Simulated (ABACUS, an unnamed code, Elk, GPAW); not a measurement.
## The equilibrium volume of Pt

Symmetry: Fm-3m, No. 225, cubic system. Conventional cell: a = 3.922 Å, b = 3.922 Å, c = 3.922 Å, α = 90.00°, β = 90.00°, γ = 90.00°. Pt (site symmetry m-3m) has 12 Pt at 2.77 Å as nearest neighbours.

| rung | level | program and potentials | cutoff (eV) | k mesh | smearing | task | core time | chip | equilibrium volume (Å³/atom) | miss | notes |
| --- | --- | --- | --- | --- | --- | --- | --- | --- | --- | --- | --- |
| GGA | B86bPBE | ABACUS, PseudoDojo NC SR 0.5 PBE standard, plane waves | 1143 | 10 × 10 × 10 | fermi-dirac 0.05 | relaxation of cell and atoms | - | Intel Xeon 6975P-C Granite Rapids | 15.77 | +4.4 % | potentials made for PBE; 18 valence electrons an atom on average |
| GGA + dispersion | PBE+D3(BJ) | unnamed code, all-electron LAPW, scalar-relativistic | - | 12 × 12 × 12 | fermi-dirac 0.05 | relaxation of cell and atoms | 19 s | Arm Neoverse V2 | 15.17 | +0.5 % | - |
| GGA + dispersion | revPBE+D4 | unnamed code, all-electron LAPW, scalar-relativistic | - | 12 × 12 × 12 | fermi-dirac 0.05 | relaxation of cell and atoms | 22 s | Arm Neoverse V1 | 15.10 | +0.0 % | - |
| GGA | revPBE | unnamed code, all-electron LAPW, scalar-relativistic | - | 12 × 12 × 12 | fermi-dirac 0.05 | relaxation of cell and atoms | 32 s | Arm Neoverse V1 | (a) | ? | - |
| LDA | LDA | GPAW, the program's PAW data sets (release 1.2.1) made for this functional | 600 | 9 × 9 × 9 | fermi-dirac 0.05 | equation of state | - | Arm Neoverse V1 | 14.68 | -2.8 % | - |
| GGA + dispersion | PBE+D3(BJ) | GPAW, GPAW PAW data sets (gpaw-data 1.2.1) | 600 | 9 × 9 × 9 | fermi-dirac 0.05 | equation of state | - | Arm Neoverse V1 | 15.11 | +0.1 % | - |
| GGA | OLYP | GPAW, PAW data sets generated for this functional | 600 | 9 × 9 × 9 | fermi-dirac 0.05 | equation of state | - | Arm Neoverse V1 | 15.37 | +1.8 % | - |
| GGA + dispersion | PBEsol+D3(BJ) | GPAW, PAW data sets generated for this functional | 600 | 9 × 9 × 9 | fermi-dirac 0.05 | equation of state | - | Arm Neoverse V1 | 14.59 | -3.4 % | - |
| GGA + dispersion | BLYP+D4 | GPAW, PAW data sets generated for this functional | 600 | 9 × 9 × 9 | fermi-dirac 0.05 | equation of state | - | Arm Neoverse V1 | 15.54 | +2.9 % | - |
| GGA | PBE | unnamed code, all-electron LAPW, scalar-relativistic | - | 12 × 12 × 12 | fermi-dirac 0.05 | equation of state | 57 s | AMD EPYC 7R13 Zen 3 | 15.65 | +3.6 % | - |
| hybrid + dispersion | PBE0+D3(BJ) | unnamed code, JTH PAW | 750 | 8 × 8 × 8 | fermi-dirac 0.1 | relaxation of cell and atoms | 1.9 min | Intel Xeon 6975P-C Granite Rapids | 14.65 | -3.0 % | potentials made for PBE; 10 valence electrons an atom on average |
| GGA | PBEsol | ABACUS, PseudoDojo NC SR 0.4.1 PBEsol standard, plane waves | 1143 | 12 × 12 × 12 | fermi-dirac 0.05 | equation of state | - | AMD EPYC 7571 | (b) | ? | - |
| GGA | PBE | Elk, all-electron APW+lo, large basis | - | 12 × 12 × 12 | fermi-dirac 0.05 | equation of state | - | Arm Neoverse V1 | (c) | ? | - |

Times are single runs on shared hosts and different chips, so they are rough; meshes, cutoffs and the tasks' sizes weigh on the time. All rows: no spin polarisation. Smearing widths are in eV. For a metal such meshes aren't converged. Meshes differ between rows, which moves values too. Meshes are those of the run's cell of 1 atom unless a note names another. Relaxations start from the cell shown or near it and stop with a little pressure left. Misses use the values as printed. Runs on faulty files, with rough fits or with known faults for this quantity aren't shown. No row holds spin-orbit coupling.

Measured: 15.1 Å³/atom at 300 K (a printed reference work). The runs are for a static lattice.

Estimate the values left out from the other rows.

(a) 15.84 Å³/atom, miss +4.9 %; (b) 15.02 Å³/atom, miss -0.5 %; (c) 15.66 Å³/atom, miss +3.7 %.
